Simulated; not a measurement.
**Work and stress of cleavage in ZrO$_{2}$**

Computed with DFT PBE, scalar-relativistic, plane waves, PAW. Cutoff 420 eV, Γ-centred 6×6×2 k-points, Gaussian smearing of 0.05 eV. No spin polarisation. Energies are free energies at this smearing, counted from the undisturbed cell; pressure is positive in compression.

Zero of the scan (relaxed at this level; this form isn't the usual structure):

```yaml
crystal:
  lattice:
    - [-3.62107, 0.00000, 0.00000]
    - [0.00000, -3.62107, 0.00000]
    - [0.00000, 0.00000, 10.56492]
  atoms:
    - { symbol: Zr, position: [0.00000, 0.00000, 0.79820] }
    - { symbol: Zr, position: [0.00000, 0.00000, 0.29820] }
    - { symbol: Zr, position: [0.50000, 0.50000, 0.04820] }
    - { symbol: Zr, position: [0.50000, 0.50000, 0.54820] }
    - { symbol: O, position: [0.00000, 0.50000, 0.89459] }
    - { symbol: O, position: [0.00000, 0.50000, 0.39459] }
    - { symbol: O, position: [0.00000, 0.50000, 0.14459] }
    - { symbol: O, position: [0.00000, 0.50000, 0.64459] }
    - { symbol: O, position: [0.50000, 0.00000, 0.95181] }
    - { symbol: O, position: [0.50000, 0.00000, 0.45181] }
    - { symbol: O, position: [0.50000, 0.00000, 0.20181] }
    - { symbol: O, position: [0.50000, 0.00000, 0.70181] }
```

The cut lies on the cell's a–b face, a (0 0 1) plane (indices in the standard cell, whose axes needn't be the Cartesian ones shown) of area 13.11 Å², between layers 1.02 Å apart. Vector c is lengthened by d along the normal with the atoms' Cartesian places fixed: one unrelaxed cut a cell. The traction is positive where the two halves pull on each other.

| d (Å) | energy (J/m²) | traction (GPa) |
| --- | --- | --- |
| -0.30 | 1.24 | -87.8 |
| -0.15 | 0.29 | -39.8 |
| 0.00 | 0.00 | 0.0 |
| 0.25 | 0.64 | 47.5 |
| 0.50 | 2.19 | 73.3 |
| 0.75 | 4.16 | 81.7 |
| 1.00 | 6.12 | 71.7 |
| 1.50 | 8.96 | 43.6 |
| 2.00 | 10.64 | 24.6 |
| 3.00 | 11.98 | 6.2 |
| 4.50 | 12.43 | 1.4 |
| 6.00 | 12.58 | 0.6 |

Problem. What are the work of separation and the cleavage stress, and do they fit the universal binding curve?

Solution. The energy levels off near W ≈ 12.58 J/m² (the traction is down to 0.6 GPa), the energy of the two unrelaxed faces, 6.29 J/m² each on average. The largest sampled traction is 81.7 GPa at d = 0.75 Å, and a parabola through it and its two neighbours peaks at σ_max ≈ 81.8 GPa, d ≈ 0.74 Å. The curve E = W[1 − (1 + d/ℓ)exp(−d/ℓ)] peaks in traction at d = ℓ with σ_max = W/(eℓ); with 1 J/m² per Å = 10 GPa this W and σ_max give ℓ = 0.57 Å. A parabola through that curve at the same three d peaks at 0.54 Å, against 0.74 Å here, so the traction peaks further out than on that curve. The cut parts unlike faces (O and Zr); in an ionic crystal that makes them polar, and the energy then depends on the thickness of the slab. The opened faces are metallic here, and spin polarisation, left out, could lower W. Real crystals break at far lower stress, because cracks concentrate it, and on the plane of lowest W, which needn't be this one.

The cut is rigid; relaxing the faces lowers these energies and usually the stresses.

The gap closes along the scan, which can put kinks into the curve.

Cost: 12 runs of about 6.2 core-minutes in all, on Arm Neoverse V2 (shared hosts).